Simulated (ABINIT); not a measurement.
CuCl, 2 atoms in the cell. Symmetry: R3m, No. 160, trigonal system. Conventional cell: a = 3.834 Å, b = 3.834 Å, c = 9.206 Å, α = 90.00°, β = 90.00°, γ = 120.00°. Cu (site symmetry 3m) has 4 Cl at 2.32 to 2.38 Å as nearest neighbours. Around Cl (site symmetry 3m) lie 4 Cu at 2.32 to 2.38 Å. The cell is a database's computed one.

| Quantity | Value |
| --- | --- |
| Program | ABINIT 10.8.3 (patched build) |
| Task | band structure |
| Functional | LDA |
| Potentials or basis | JTH PAW LDA v2.0 |
| Cutoff | 707 eV |
| k mesh | 9 × 9 × 9 |
| Occupations | fermi-dirac, width 0.05 eV |
| Spin | no spin polarisation |
| Fine-grid cutoff | 1306.15 eV |

Potentials or basis: JTH PAW LDA v2.0.

The run is started by

```sh
$ abinit run.abi > log 2>&1
```

Hardware: 1 thread of Arm Neoverse V2 (shared host).

Question: How long does it take, and how much memory?

Answer: It took 110 s on 1 thread of Arm Neoverse V2, on a shared host, peak memory 0.16 GiB. Counts: scf iterations 18, mpi ranks 1, k points 85, bands 17, plane waves 1683.
